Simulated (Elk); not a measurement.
**NiCl$_{2}$: Fourier components of the all-electron density**

```
CELL_PARAMETERS angstrom
1.74150 1.00546 5.80000
-1.74150 1.00546 5.80000
0.00000 -2.01091 5.80000
ATOMIC_POSITIONS crystal
Ni 0.00000 0.00000 0.00000
Cl 0.25510 0.25510 0.25510
Cl 0.74490 0.74490 0.74490
```

Atoms are numbered in the order listed.

The geometry is COD entry 2310380, unchecked; take it as a test cell.

Semilocal functionals without U often leave such compounds metallic or with too small a gap, and the real magnetic order may differ.

Runs of this kind can end on a higher state of the open shell or of the magnetic order, so this needn't be the ground state of the method.

The calculation used DFT, PBE, all-electron APW+lo, Dirac cores, scalar-relativistic bands (Elk 11.2.3 with local patches).

Numerical set-up: a Γ-centred 10×10×10 k mesh, Fermi–Dirac smearing of 0.0272 eV, R·Kmax = 8 on the mean sphere radius, lmax = 10, spin-polarised from start moments Ni1 up, ending with a cell moment of 2.00 μB; Elk's stock basis has no local orbital for empty d or f shells, so empty levels can lie too high; no run of a second program bears this one out, and levels, gaps and moments can depend on Elk's basis and start.

|F| is in electrons for the cell listed above (3 atoms), for atoms at rest (no thermal factor, no anomalous dispersion); h k l refer to that cell's reciprocal vectors, one member of each set of equal d and |F|. The magnetic column is the Fourier component of the spin density alone, without orbital moment.

```
 h k l  count   d (Å)  sin θ/λ (1/Å)  F modulus (e)  magnetic F modulus (μB)
 1 1 1      2  5.8000          0.086          29.38                    1.392
 0 1 0      6  2.9720          0.168              ?                        ?
 2 2 2      2  2.9000          0.172           2.17                    0.928
 0 1 1      6  2.8499          0.175           2.58                    0.946
 1 2 1      6  2.4787          0.202          45.91                    1.356
 1 2 2      6  2.2793          0.219          17.72                    1.055
 3 3 3      2  1.9333          0.259          14.00                    0.929
 3 2 2      6  1.9183          0.261              ?                        ?
 2 3 3      6  1.7642          0.283          38.33                    0.955
1 0 -1      6  1.7415          0.287          38.72                    0.938
 0 2 1     12  1.6679          0.300              ?                        ?
 3 4 3      6  1.5072          0.332           0.48                    0.711
1 1 -1      6  1.5026          0.333          16.95                    0.735
 3 2 1     12  1.4930          0.335           0.13                    0.711
 0 0 2      6  1.4860          0.336           0.43                    0.708
 4 4 4      2  1.4500          0.345          33.58                    0.691
 0 2 2      6  1.4250          0.351          34.39                    0.662
 4 3 4      6  1.4009          0.357          22.83                    0.652
 3 1 1      6  1.3838          0.361          14.06                    0.646
 4 3 2     12  1.2939          0.386          11.28                    0.576
 3 1 3      6  1.2894          0.388          19.61                    0.544
 2 4 2      6  1.2394          0.403          31.18                    0.599
 5 4 4      6  1.2234          0.409           8.81                    0.510
 5 5 5      2  1.1600          0.431          22.02                    0.395
 5 4 5      6  1.1491          0.435           0.54                    0.424
 4 2 4      6  1.1397          0.439           0.26                    0.423
0 2 -1     12  1.1376          0.440          14.03                    0.420
2 1 -1     12  1.1304          0.442           1.05                    0.417
 4 5 3     12  1.1143          0.449          28.50                    0.438
 3 1 0     12  1.1028          0.453          29.31                    0.426
```

Task: Fill in the row 3 2 2.

Result: |F| = 24.63 e, magnetic 1.016 μB.

Task: Fill in the row 0 1 0.

Result: |F| = 22.52 e, magnetic 1.205 μB.

Task: Fill in the row 0 2 1.

Result: |F| = 20.46 e, magnetic 0.857 μB.

Task: What is F(000)?

Result: The number of electrons in the cell, 62.

Time and hardware: the Elk run behind this (3 atoms in its input) took 8.9 min of wall time on one thread (processor not recorded).
